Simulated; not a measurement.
# BeCo (Pm-3m): a run that goes wrong, beside a sound one

A flawed run on BeCo and a sound one for comparison.

Everything below comes from runs of the program. Logs are shortened: lines on timing, memory, paths and dates and some standing lists are left out, and cuts for length are marked.

### Step 1. Starting point

The structure is cubic, space group Pm-3m (No. 221). Conventional cell: a = 2.606 Å, b = 2.606 Å, c = 2.606 Å, α = 90.00°, β = 90.00°, γ = 90.00°. Co (site symmetry m-3m) has 8 Be at 2.26 Å as nearest neighbours. Be (site symmetry m-3m) is surrounded by 8 Co at 2.26 Å.

### Step 2. A run with an altered input

File input.yaml:

```yaml
crystal:
  lattice:
    - [2.606, 0.0, 0.0]
    - [0.0, 2.606, 0.0]
    - [0.0, 0.0, 2.606]
  atoms:
    - { symbol: Co, position: [0.5, 0.5, 0.5], spin: 2.0 }
    - { symbol: Be, position: [0.0, 0.0, 0.0] }
hamiltonian:
  xc: pbesol
  pseudopotentials: { kind: paw }
kpoints:
  mp_grid: { grid: [10, 10, 10] }
scf:
  occupations: { method: fermi_dirac, width: 0.05 }
  max_iter: 60
output:
  forces: true
  stress: true
  eigenvalues: true
```

Potentials or basis: built-in PAW.

Started as:

```console
dft run input.yaml --threads 2 --pin off --max-ram 5632MiB --backend cpu --events-out ev --progress --plain --runs-dir out
```

Output:

```text
Error: inconsistent input (magnetization.spin_polarized): false but per-atom `spin:`, `per_species`, `initial_magnetization`, `magnetic_field`, or `spin_locking` is set
```

It took 0.02 s on 2 threads of Arm Neoverse V2, shared host; peak memory 0.03 GiB.

The program refused the input. The fault, put in on purpose: a moment without spin polarisation (magnetization = left out; crystal.atoms[0].spin = 2).

### Step 3. Single point, PBEsol

File input.yaml:

```yaml
crystal:
  lattice:
    - [2.606, 0.0, 0.0]
    - [0.0, 2.606, 0.0]
    - [0.0, 0.0, 2.606]
  atoms:
    - { symbol: Co, position: [0.5, 0.5, 0.5] }
    - { symbol: Be, position: [0.0, 0.0, 0.0] }
hamiltonian:
  xc: pbesol
  pseudopotentials: { kind: paw }
kpoints:
  mp_grid: { grid: [10, 10, 10] }
scf:
  occupations: { method: fermi_dirac, width: 0.05 }
output:
  forces: true
  stress: true
  eigenvalues: true
  write_density: true
  write_potential: true
  elf: true
  volumetric_format: npy
```

Potentials or basis: built-in PAW.

Started as:

```console
dft run input.yaml --threads 2 --pin off --max-ram 5632MiB --backend cpu --events-out ev --progress --plain --runs-dir out
```

It took 0.91 s on 2 threads of Arm Neoverse V2, shared host; peak memory 0.27 GiB.

The run converged. Its results:

```
Free energy            : -5183.9629 eV
Pressure               : -9.4 GPa
Band gap on the k mesh : none (metal or under the smearing width)
```

Levels at points of the mesh, in eV from the Fermi level:
```
              k point  band 7  band 8  band 9  band 10  band 11  band 12  band 13  band 14
   (0.00, 0.00, 0.00)   -2.64    0.03    0.03     0.03     7.64     7.64     7.64    15.15
  (0.00, 0.00, -0.50)   -2.14   -1.19   -1.19     0.13     1.41    12.42    12.42    15.33
 (0.00, -0.50, -0.50)   -1.31   -1.31   -0.72    -0.72     0.66     6.33     7.14    12.46
(-0.50, -0.50, -0.50)   -3.80    0.71    0.71     6.60     6.60     6.60     7.31     7.31
```

Caveat: the PAW data sets come from PBE, with cores solved anew for the run's functional, which leaves a small shift of forces and pressure. Spin polarisation is off, so any magnetic state and its effect on volume and gap are missing.
